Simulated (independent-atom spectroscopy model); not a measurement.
Calculated thin-foil intensities (RBEB ionisation, xraylib yields and rates) for an ideal detector. Only a fixed set of main lines is modelled (Kα, Kβ; from Sc Lℓ, Lη, Lα, Lβ1-4,6,15, Lγ1-3; from Gd Mα and Mβ, which are rough), and Siegbahn partners within 80 eV are merged at their weighted mean. Lines under 0.5 % are left out. Conditions: 300 keV beam, spectrum up to 20 keV.

Q: Which composition gives this spectrum?

| energy (keV) | relative intensity |
| --- | --- |
| 1.041 | 34.8 |
| 1.204 | 4.5 |
| 1.239 | 30.0 |
| 1.245 | 1.7 |
| 1.272 | 11.7 |
| 1.379 | 100.0 |
| 1.419 | 42.8 |
| 1.490 | 5.9 |
| 5.546 | 2.1 |
| 6.269 | 49.5 |
| 6.284 | 0.59 |
| 6.940 | 4.3 |
| 6.977 | 22.0 |
| 7.097 | 6.1 |
| 7.367 | 8.3 |
| 8.105 | 3.8 |
| 8.413 | 2.5 |
| 11.208 | 81.4 |
| 12.494 | 12.2 |
| 12.652 | 0.67 |

In this model the signal per atom, relative to the largest, is 0.695 for the peak at 1.041, 1.00 for the peak at 1.379, 0.990 for the peak at 6.269.

A. Na₂Tb₂Se
B. Na₂TbSe
C. Na₂Tb₃Se₄
D. NaTbSe₂

A: D. Assignments: 1.041 Na Kα1,2, 1.204 Se Lℓ, 1.239 Tb Mα1,2, 1.245 Se Lη, 1.272 Tb Mβ, 1.379 Se Lα1,2, 1.419 Se Lβ1, 1.490 Se Lβ3,4, 5.546 Tb Lℓ, 6.269 Tb Lα1,2, 6.284 Tb Lη, 6.940 Tb Lβ4, 6.977 Tb Lβ1, 7.097 Tb Lβ3, 7.367 Tb Lβ2,15, 8.105 Tb Lγ1, 8.413 Tb Lγ2,3, 11.208 Se Kα1,2, 12.494 Se Kβ1,3, 12.652 Se Kβ2. Intensity over signal per atom gives Na 34.8/0.695 ≈ 50, Se 100.0/1.00 ≈ 100, Tb 49.5/0.990 ≈ 50, in the ratio 1 : 2 : 1.
